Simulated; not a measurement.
HgSe under changes of volume

One of the cells (28.067 Å³/atom); the others are scaled copies at fixed shape and fractional positions:

```
Hg Se
1.0
     0.00000    3.03900    3.03900
     3.03900    0.00000    3.03900
     3.03900    3.03900    0.00000
Hg Se
1 1
Direct
  0.00000 0.00000 0.00000
  0.75000 0.75000 0.75000
```

* Program: an electronic-structure code
* Functional: RPBE
* Dispersion: D3(BJ)-ATM
* Potentials or basis: built-in PAW
* Cutoff: 420 eV (not typed: the program's choice for these potentials)
* k mesh: 8 × 8 × 8
* Occupations: tetrahedron
* Spin: spin-orbit coupling, no magnetisation

```tsv
volume (Å³/atom)	energy over the lowest point (meV/atom)	pressure (GPa)
26.383	?	?
26.944	0.00	-0.5
27.505	3.91	-1.7
28.067	11.76	-2.8
28.628	23.12	-3.7
29.189	37.56	-4.5
29.751	54.75	-5.3
```

Question: What does the run at 26.383 Å³/atom give?

Answer: Energy over the lowest point 0.56 meV/atom; pressure 0.8 GPa.

Worked out: A Birch-Murnaghan fit of order 3 (a polynomial in V^(-2/3)) to the other rows has its minimum at 26.73 Å³/atom, just outside them, with B0 = V·E''(V) = 64 GPa and B' = 4.9. It gives 0.57 meV/atom at 26.383 Å³/atom, against the run's 0.56, and -dE/dV = 0.9 GPa, against 0.8.

Energies are extrapolated to zero smearing.

Caveats: pairwise dispersion overbinds metals, which lowers pressure and volume; the PAW data sets come from PBE, with cores solved anew for the run's functional, which leaves a small shift of forces and pressure; with tetrahedron occupations forces and stress needn't match the slope of the energy.

Timing: 7 timed runs behind this (inputs of 2 atoms) needed 15 to 18 s of wall time each (median 16 s), on one thread of Arm Neoverse V1. Launch command: `dft run input.yaml --threads 1 --pin off --max-ram 2560MiB --backend cpu --events-out ev --progress --plain --runs-dir out`. The hosts were shared, and the program was a development build.
